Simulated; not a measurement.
TaRu: relaxation of cell and atoms with PBE+D3(BJ)

TaRu:

```
CELL_PARAMETERS angstrom
3.05300 0.00000 0.00000
0.00000 3.05300 0.00000
0.00000 0.00000 3.38900
ATOMIC_POSITIONS crystal
Ta 0.50000 0.50000 0.50000
Ru 0.00000 0.00000 0.00000
```

```
Program             : unnamed code
Task                : relaxation of cell and atoms
Functional          : PBE
Dispersion          : D3(BJ)
Potentials or basis : all-electron LAPW, scalar-relativistic
Basis error allowed : 0.001 eV/atom
k mesh              : 9 × 9 × 8
Occupations         : fermi-dirac, width 0.05 eV
Spin                : no spin polarisation
```

```yaml
Relaxed_volume: 15.59 Å³/atom
Relaxed_cell: a = 3.034 Å, b = 3.034 Å, c = 3.386 Å, α = 90.00°, β = 90.00°, γ = 90.00°
Space_group_after_relaxing_to_0.05_Å: P4/mmm (No. 123)
Energy_gained_by_relaxing: 2.3 meV/atom
Ionic_steps: 4
Pressure_after_relaxing: 0.0 GPa
```

The path:
| step | energy change (eV) | largest force (eV/Å) | volume (Å³) |
| --- | --- | --- | --- |
| 1 | 0.0000 | 0.0000 | 31.59 |
| 2 | -0.0046 | 0.0000 | 31.20 |
| 3 | -0.0047 | 0.0000 | 31.18 |
| 4 | -0.0047 | 0.0000 | 31.18 |

Final structure:
```
Ta Ru
1.0
     3.03427    0.00000    0.00000
     0.00000    3.03427    0.00000
     0.00000    0.00000    3.38645
Ta Ru
1 1
Direct
  0.50000 0.50000 0.50000
  0.00000 0.00000 0.00000
```

Wall time 110 s on 1 thread of Arm Neoverse V2, on a shared host, peak memory 0.5 GiB.

The run has no spin-orbit coupling, so splittings on Ta are missing.
